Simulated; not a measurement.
**Sensitivity of the gradients in Na3PS4 to the input**

This input was run with an electronic-structure code:

```yaml
crystal:
  lattice:
    - [6.92369091, 0.0, 0.0]
    - [0.0, 6.92369091, 0.0]
    - [0.0, 0.0, 7.07714131]
  atoms:
    - { symbol: Na, position: [0.0, 0.5, 0.41967521] }
    - { symbol: Na, position: [0.5, 0.0, 0.58032479] }
    - { symbol: Na, position: [0.5, 0.0, 0.08032479] }
    - { symbol: Na, position: [0.0, 0.5, 0.91967521] }
    - { symbol: Na, position: [0.0, 0.0, 0.0] }
    - { symbol: Na, position: [0.5, 0.5, 0.5] }
    - { symbol: P, position: [0.0, 0.0, 0.5] }
    - { symbol: P, position: [0.5, 0.5, 0.0] }
    - { symbol: S, position: [0.30981047, 0.3484715, 0.1658804] }
    - { symbol: S, position: [0.3484715, 0.69018953, 0.8341196] }
    - { symbol: S, position: [0.6515285, 0.30981047, 0.8341196] }
    - { symbol: S, position: [0.80981047, 0.1515285, 0.3341196] }
    - { symbol: S, position: [0.19018953, 0.8484715, 0.3341196] }
    - { symbol: S, position: [0.69018953, 0.6515285, 0.1658804] }
    - { symbol: S, position: [0.1515285, 0.19018953, 0.6658804] }
    - { symbol: S, position: [0.8484715, 0.80981047, 0.6658804] }
kpoints:
  mp_grid: { grid: [4, 4, 4] }
scf:
  occupations: { method: fermi_dirac, width: 0.02 }
hamiltonian:
  xc: pbe
  pseudopotentials: { kind: paw }
output:
  forces: true
  stress: true
  populations: true
  efg:
    quadrupole_moments_barn: { Na: 0.104, S: -0.0694 }
    contact_densities: true
  write_density: true
  write_potential: true
  elf: true
  volumetric_format: npy
total_charge: 1
```

```sh
dft run input.yaml --threads 1 --pin off --max-ram 2560MiB --backend cpu --events-out ev --progress --plain --runs-dir out
```

It converged. Of its output the block on the nuclei alone is shown, without the SCF iterations, energies, forces and stress (one atom of each set):

```
--- PAW observables at the nuclei: V_zz in 10²¹ V/m², potentials from the cell's mean, atoms counted from 1 ---
  atom   1  Na V_zz =    -0.855465   η = 0.1663   by run symmetry: allowed   C_q = -2.1512 MHz
            electrostatic potential = -976.532945 V   contact ρ = 5904.438123 e/Å³
  atom   5  Na V_zz =    -0.931721   η = 0.0000   by run symmetry: allowed   C_q = -2.3430 MHz
            electrostatic potential = -976.306475 V   contact ρ = 5904.272708 e/Å³
  atom   7  P  V_zz =    +0.059946   η = 0.0000   by run symmetry: allowed
            electrostatic potential = -1487.595771 V   contact ρ = 16016.221034 e/Å³
  atom   9  S  V_zz =   +17.023116   η = 0.0389   by run symmetry: allowed   C_q = -28.5662 MHz
            electrostatic potential = -1630.234094 V   contact ρ = 19768.886853 e/Å³
```

**Question.** Can these gradients be trusted, and how do they compare with a run on standard settings?

**Answer.** Only as results of these settings. Against the standard input the change is `total_charge`: not typed → 1. A site carries the number of its first atom; V_zz in 10²¹ V/m².

```json
{"site": "Na1", "atom": "1", "V_zz standard": "-0.91", "η standard": "0.17", "V_zz here": "-0.86", "η here": "0.17"}
{"site": "Na5", "atom": "5", "V_zz standard": "-0.98", "η standard": "0.00", "V_zz here": "-0.93", "η here": "0.00"}
{"site": "P", "atom": "7", "V_zz standard": "0.060", "η standard": "0.00", "V_zz here": "0.060", "η here": "0.00"}
{"site": "S", "atom": "9", "V_zz standard": "19.21", "η standard": "0.07", "V_zz here": "17.02", "η here": "0.04"}
```

The largest change of V_zz is on S, from 19.21 to 17.02. In per cent, |V_zz| changes by -11 on S (all sites that start above 2). The changed cell holds a charge of +1 on a uniform background, so it isn't the neutral crystal. It has an odd number of electrons and no spin polarisation, so the extra carrier is shared by both spins and spread out, where a real one carries spin and can localise. The gap no longer holds the Fermi energy in the changed run, so its gradients also hang on the k-mesh and the smearing. SCF iterations: 8 and 9.

On the reference run: The largest force is 0.3 eV/Å, so the atoms aren't at the calculated equilibrium and relaxing them would move these values.

Run times: of two timed runs behind this (inputs of 16 atoms), the shorter took 27 s of wall time and the longer 32 s, on one thread of Intel Xeon 6975P-C (Granite Rapids). The hosts were shared with other jobs. The program was a development build.
